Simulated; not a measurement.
AlP: a jump of F

These are results of DFT PBEsol, scalar-relativistic, plane waves, PAW, not measurements. Settings: 420 eV cutoff, 2×2×2 k-mesh, Gaussian smearing of 0.02 eV, no spin polarisation.

Host crystal, relaxed:

```
CELL_PARAMETERS angstrom
3.86169 0.00000 0.00000
-1.93084 3.34432 0.00000
0.00000 0.00000 6.33963
ATOMIC_POSITIONS crystal
Al 0.33333 0.66667 0.00009
Al 0.66667 0.33333 0.50009
P 0.33333 0.66667 0.37491
P 0.66667 0.33333 0.87491
```

In a supercell of 32 host sites with charge -1, interstitial F hops to an equivalent place, moving 3.18 Å between the relaxed ends. Climbing-image nudged elastic band at fixed cell with images 0 (start) to 6 (end), the path measured over all atoms, converged to 0.05 eV/Å; the order of the saddle wasn't checked, and the small cell leaves errors of about a tenth of an eV.

Supercell rows in host cell vectors: 2 2 0; 0 -2 0; 0 0 -2. F was set at (0.000, 0.000, 0.179) of the host cell.

At the relaxed start F has 2 Al at 1.97 Å.

Q: What barrier does the band give, and what surrounds the atom at the top?

A: 1.60 eV at image 3, where F has 1 Al at 1.98 Å, 1 Al at 2.08 Å, 1 P at 2.40 Å, 1 P at 2.46 Å, 1 P at 2.47 Å, 1 Al at 2.63 Å, 1 Al at 3.08 Å.

Cost: 1 run of about 16 core-minutes, on Intel Xeon Platinum 8488C (Sapphire Rapids) (shared hosts).